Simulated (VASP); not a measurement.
CsGeBr3:

```xyz
5
Lattice="3.9693 2.2917 3.3350 -3.9693 2.2917 3.3350 0.0000 -4.5833 3.3350" Properties=species:S:1:pos:R:3 pbc="T T T"
Cs    0.0000    0.0000    0.0130
Br    1.8926   -1.0927    3.4671
Br    0.0000    2.1854    3.4671
Br   -1.8926   -1.0927    3.4671
Ge    0.0000    0.0000    4.7732
```

The cell comes from a database or a generator and needn't be the stable form of this composition.

| Quantity | Value |
| --- | --- |
| Program | VASP 6.6.1 |
| Task | relaxation of cell and atoms |
| Functional | TPSS |
| Potentials or basis | VASP PAW PBE potentials, release 64 (Cs_sv, Br, Ge_d) |
| Cutoff | 600 eV |
| k mesh | 5 × 5 × 5 |
| Occupations | gaussian, width 0.05 eV |
| Spin | no spin polarisation |

At the start: pressure 0.7 GPa; volume 36.40 Å³/atom.

**Question.** Where does the relaxation end?

**Answer.** Over 12 steps the energy falls by 2.9 meV/atom and the volume is 37.17 Å³/atom (+2.1 %); space group R3m (No. 160, to 0.05 Å).

Step by step:
| step | energy change (eV) | largest force (eV/Å) | pressure (GPa) | volume (Å³) |
| --- | --- | --- | --- | --- |
| 1 | 0.0000 | 0.3062 | 0.69 | 182.01 |
| 2 | -0.0140 | 0.0485 | 0.02 | 186.20 |
| 3 | -0.0140 | 0.0277 | -0.02 | 186.49 |
| 4 | -0.0140 | 0.0353 | -0.01 | 186.40 |
| 5 | -0.0141 | 0.0275 | 0.00 | 186.30 |
| 6 | -0.0142 | 0.0206 | 0.00 | 186.17 |
| 7 | -0.0142 | 0.0092 | 0.01 | 185.93 |
| 8 | -0.0142 | 0.0094 | 0.01 | 185.90 |
| 9 | -0.0142 | 0.0107 | 0.01 | 185.85 |
| 10 | -0.0143 | 0.0061 | -0.01 | 185.94 |
| 11 | -0.0143 | 0.0031 | -0.01 | 185.93 |
| 12 | -0.0143 | 0.0023 | 0.00 | 185.84 |

Final structure:
```xyz
5
Lattice="3.9960 2.3071 3.3596 -3.9960 2.3071 3.3596 0.0000 -4.6142 3.3596" Properties=species:S:1:pos:R:3 pbc="T T T"
Cs    0.0000    0.0000    0.0138
Br    1.9105   -1.1030    3.4840
Br    0.0000    2.2061    3.4840
Br   -1.9105   -1.1030    3.4840
Ge    0.0000    0.0000    4.8338
```

Caveat: the PAW data sets were made with another functional, which shifts forces and pressure a little.

Run time: the TPSS cell relaxation behind this (5 atoms in its input) took 33 min of wall time on one MPI rank of Intel Xeon Platinum 8488C (Sapphire Rapids). Launch command: `mpirun -np 1 vasp_std > vasp.out`. The host was shared with other jobs.
